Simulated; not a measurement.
## MnCuO2 (Crednerite) under changes of volume

One of the cells (11.378 Å³/atom); the others are scaled copies at fixed shape and fractional positions:

```
Cu Mn O
1.0
     2.76500   -1.44200    0.00000
     2.76500    1.44200    0.00000
    -1.48671    0.00000    5.70755
Cu Mn O
1 1 2
Direct
  0.50000 0.50000 0.50000
  0.00000 0.00000 0.00000
  0.58400 0.58400 0.85700
  0.41600 0.41600 0.14300
```

```yaml
Program: an electronic-structure code
Functional: PBEsol
Potentials_or_basis: built-in PAW
Cutoff: "420 eV (not typed: the program's choice for these potentials)"
k_mesh: 10 × 10 × 5
Occupations: fermi-dirac, width 0.05 eV
Spin: collinear spin, ferromagnetic start
Starting_moments: "[0.6, 4.0, 0.0, 0.0] μB"
```

| volume (Å³/atom) | energy over the lowest point (meV/atom) | pressure (GPa) | moment (μB per cell) | largest force (eV/Å) |
| --- | --- | --- | --- | --- |
| 10.696 | ? | ? | ? | ? |
| 10.923 | 89.05 | 22.0 | 3.62 | 6.659 |
| 11.151 | 60.40 | 17.9 | 3.71 | 6.311 |
| 11.378 | 37.47 | 14.0 | 3.77 | 5.966 |
| 11.606 | 19.99 | 10.3 | 3.81 | 5.628 |
| 11.834 | 7.65 | 6.9 | 3.84 | 5.301 |
| 12.061 | 0.00 | 3.8 | 3.86 | 4.988 |

**Question.** What does the run at 10.696 Å³/atom give?

**Answer.** Energy over the lowest point 123.58 meV/atom; pressure 26.4 GPa; moment 3.50 μB per cell; largest force 7.020 eV/Å.

Worked out: A Birch-Murnaghan fit of order 3 (a polynomial in V^(-2/3)) to the other rows has its minimum at 12.34 Å³/atom, just outside them, with B0 = V·E''(V) = 158 GPa (rough, since the energies scatter) at fixed shape and positions, which overstates the stiffness. It gives 123.78 meV/atom at 10.696 Å³/atom, against the run's 123.58, and -dE/dV = 26.7 GPa, against 26.4. A parabola through the other rows of the moment, of slope 0.463 μB per Å³/atom there, extrapolates to 3.53 μB, against the run's 3.50.

Energies are extrapolated to zero smearing.

Caveats: the cell's inner coordinates are idealised or old, which leaves forces on the atoms; only a ferromagnetic start was run, and an antiferromagnetic order may lie lower in energy; the PAW data sets come from PBE, with cores solved anew for the run's functional, which leaves a small shift of forces and pressure.

Cost: 7 timed runs behind this (PBEsol single point; inputs of 4 atoms) took 13 to 18 s of wall time each (median 16 s), on 2 threads of Arm Neoverse V2. Launch command: `dft run input.yaml --threads 2 --pin off --max-ram 5632MiB --backend cpu --events-out ev --progress --plain --runs-dir out`. The hosts were shared, so the times are rough. The program was a development build.
